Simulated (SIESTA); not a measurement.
Crystal: ZrB.

```
CELL_PARAMETERS angstrom
0.00000 2.32500 2.32500
2.32500 0.00000 2.32500
2.32500 2.32500 0.00000
ATOMIC_POSITIONS crystal
Zr 0.00000 0.00000 0.00000
B 0.50000 0.50000 0.50000
```

| Quantity | Value |
| --- | --- |
| Program | SIESTA 5.4.2 |
| Task | single point |
| Functional | PBE |
| Potentials or basis | PseudoDojo 0.4 standard (PBE files) |
| Basis | DZP (energy shift 0.002 Ry) |
| Grid cutoff | 800 Ry |
| Energy shift | 0.002 Ry |
| k mesh | 10 × 10 × 10 |
| Occupations | fermi-dirac, width 0.05 eV |
| Spin | no spin polarisation |

On this cell: pressure 35.4 GPa; largest force zero by symmetry; band gap on the k mesh none (metal or under the smearing width).

The same run follows on a disturbed copy (atoms moved at random, drawn with an rms of 0.05 Å):

```xyz
2
Lattice="0.0000 2.3250 2.3250 2.3250 0.0000 2.3250 2.3250 2.3250 0.0000" Properties=species:S:1:pos:R:3 pbc="T T T"
Zr    0.0327    0.0060    0.0193
B     2.3402    2.3660    2.3105
```

Question: What does the disturbed cell give?

Answer: The energy (extrapolated to zero smearing) moves by +6.9 meV/atom; pressure 35.7 GPa; largest force 0.543 eV/Å; band gap on the k mesh none (metal or under the smearing width).

Forces in eV/Å, atoms in the order of the input:
```
Zr  -0.183  0.368 -0.355
B    0.184 -0.367  0.354
```

Stress tensor (GPa, compression positive):
```
35.45  0.07 -0.07
 0.07 35.79  0.14
-0.07  0.14 35.75
```

Caveats: semicore shells carry a single zeta, which can move pressures by several GPa and volumes by a few percent; the basis of atomic orbitals isn't converged, which shifts pressures, moduli and gaps; the pressure on the cell as given is tens of GPa (some runs).

Time and hardware: of two timed runs behind this (PBE single point; inputs of 2 atoms), the shorter took 3.1 min of wall time and the longer 3.3 min, on one thread of AMD EPYC 7R43 (Zen 3). Launch command of the longer: `siesta < ZrB.fdf > ZrB.out 2>&1`. The hosts were shared with other jobs, which can slow a run.
